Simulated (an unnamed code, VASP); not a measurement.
# Two plane-wave programs on AgI

Contents of INCAR:

```
PREC     = Accurate       # precision mode
ENCUT    = 520            # plane-wave cutoff, eV
EDIFF    = 1E-7           # SCF threshold, eV
ISMEAR   = -1             # smearing method
SIGMA    = 0.05           # smearing width, eV
LREAL    = F              # projectors in reciprocal space
LASPH    = T              # aspherical terms in the spheres
NELM     = 80             # most SCF steps
ALGO     = Normal         # electronic algorithm
ISIF     = 2              # what is computed and relaxed
LWAVE    = F              # write WAVECAR
LCHARG   = F              # write CHGCAR
GGA      = PE             # functional
NBANDS   = 16             # bands
```

File KPOINTS:

```
regular mesh
0
Gamma
  7 7 7
```

File POSCAR:

```
AgI
1.0
    3.9306074304      0.0000000000      0.0000000000
    0.0000000000      3.9306074304      0.0000000000
    0.0000000000      0.0000000000      3.9306074304
I Ag
1 1
Direct
    0.5000000000      0.5000000000      0.5000000000
    0.0000000000      0.0000000000      0.0000000000
```

Contents of input.yaml:

```yaml
crystal:
  lattice:
    - [3.9306074304, 0.0, 0.0]
    - [0.0, 3.9306074304, 0.0]
    - [0.0, 0.0, 3.9306074304]
  atoms:
    - { symbol: I, position: [0.5, 0.5, 0.5] }
    - { symbol: Ag, position: [0.0, 0.0, 0.0] }
hamiltonian:
  xc: pbe
  pseudopotentials: { kind: paw }
kpoints:
  mp_grid: { grid: [7, 7, 7] }
scf:
  occupations: { method: fermi_dirac, width: 0.05 }
output:
  forces: true
  stress: true
  eigenvalues: true
```

Change from the starting cell: volume scaled by 1.06.

Alike in both runs: task single point; functional PBE; k mesh 7 × 7 × 7; occupations fermi-dirac, width 0.05 eV; no spin polarisation.

|  | VASP | unnamed code |
| --- | --- | --- |
| version | VASP 6.6.1 | unnamed code |
| potentials or method | VASP PAW PBE potentials, release 64 (I, Ag) | unnamed-code PAW |
| plane-wave cutoff (eV) | 520 | 420 |
| valence electrons in the cell | 18 | 36 |

VASP gave:

- gap on the k mesh at the Fermi level (eV): none
- pressure (GPa): -1.7

Estimate the unnamed code's values.

gap on the k mesh at the Fermi level (eV): none; pressure (GPa): -1.6.

A gap of «none» marks a metal or a gap that the smearing closes. The functional is the same, so the differences come from potentials, cutoffs and numerics. The two sets of potentials don't hold the same shells in valence.

The runs have no spin-orbit coupling, so splittings on I are missing.

Time and hardware:

|  | VASP | unnamed code |
| --- | --- | --- |
| wall time | not given | 1.1 s |
| run on | 1 core | 2 threads |
| processor | AMD EPYC 7571 | Intel Xeon Platinum 8488C (Sapphire Rapids) |
| launch command | `mpirun -np 1 vasp_std > vasp.out` | `dft run input.yaml --threads 2 --pin off --max-ram 5120MiB --backend cpu --events-out ev --progress --plain --runs-dir out` |

Each time is that of a single run on a shared host, so it is rough. A run may also have computed things that aren't shown. The unnamed code was a development build. These times show the scale of the cost.
